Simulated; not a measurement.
## Notes on SO2

```xyz
6
Lattice="-6.1002 0.0000 0.0000 0.0000 -2.9848 3.0853 0.0000 2.9848 3.0853" Properties=species:S:1:pos:R:3 pbc="T T T"
S     0.0000    0.0000    0.0000
S    -3.0501    0.0000    3.0853
O    -5.2462   -2.0893    3.8134
O    -0.8540    2.0893    3.8134
O    -3.9041    0.8954    3.8134
O    -2.1961   -0.8954    3.8134
```

Method: r2SCAN, no spin polarisation; PAW, plane waves to 500 eV, 4×6×6 Γ-centred mesh, methfessel-paxton occupations (width 0.0679 eV), atoms fixed.

Problem. What is the band gap?

Solution. The gap is 3.05 eV, indirect (the least direct gap found is 3.68 eV).

Problem. Which atom feels the largest force, and which way?

Solution. The largest is on S1 (and as large on other atoms): 0.80 eV/Å, components (0.00, 0.00, -0.80). It makes 120° with the line to a nearest neighbour, O4 at 1.44 Å.

Problem. Which element gives electrons and which takes them?

Solution. Bader charges in e: S +2.52, O -1.26. In the mean S gives up most and O takes most.

Problem. Is the cell too large or too small?

Solution. The pressure is 0.9 GPa (compression positive), so with the atoms held at these fractions the cell would first expand; the forces are large, so a full relaxation may end otherwise. The principal stresses 0.4, 0.5, 1.7 GPa differ, so its shape would change too.

Origin: a database entry at a rescaled volume.

The run behind this (6 atoms in its input) took 2.2 min of wall time on one thread (processor not recorded). The command was `dft run input.yaml --threads 1 --pin off --max-ram 2560MiB --backend cpu --events-out ev --progress --plain --runs-dir out`. The program was a development build.
